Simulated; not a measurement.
**BeCo: strain energy, fitted**

BeCo, Pm-3m, a = 2.573 Å. The structure is a COD entry; whether it is the stable form wasn't checked. The program: r2SCAN, PAW, 500 eV, Γ-centred 20×20×20 mesh on 2 atoms, Gaussian smearing 0.10 eV; collinear spin, largest moment 0.5 μB. Series: uniaxial strain along a, with b, c and atoms relaxed; x is the strain in per cent. y is the free energy over the unstrained cell, V0 = 8.516 Å³/atom.

| x (%) | y (meV/atom) |
| --- | --- |
| -3.0 | ? |
| -2.0 | 2.36 |
| -1.0 | 0.58 |
| 0.0 | 0.00 |
| 1.0 | 0.52 |
| 2.0 | 2.00 |
| 3.0 | 4.32 |

Question: Fit y = c2 x² + c3 x³ to the other rows, turn c2 into a modulus, and predict the missing energy.

Answer: Least squares on the rows shown. y = 0.5460 x² − 0.02208 x³. In eV per unit strain² c2 is 5.460; this is Young's modulus along the axis (E = ½ Y V0 ε²): 2 × 5.460 × 160.2 / (8.516) = 205 GPa. At x = -3.0 the fit asked for gives 5.51 meV/atom. The run gave 5.43 meV/atom, so the fit is 0.08 meV/atom too high, a small miss on the scale of the series.

The state reached may not be the lowest one.

Wall-clock times with 2 atoms in the input, where recorded: r2SCAN single point, 46 s; r2SCAN cell relaxation (6 runs), 5.4 to 7.9 min each. They ran on one thread of Arm Neoverse V1. Each time covers all that its run computed. The hosts were shared, so the times are rough. The program was a development build.
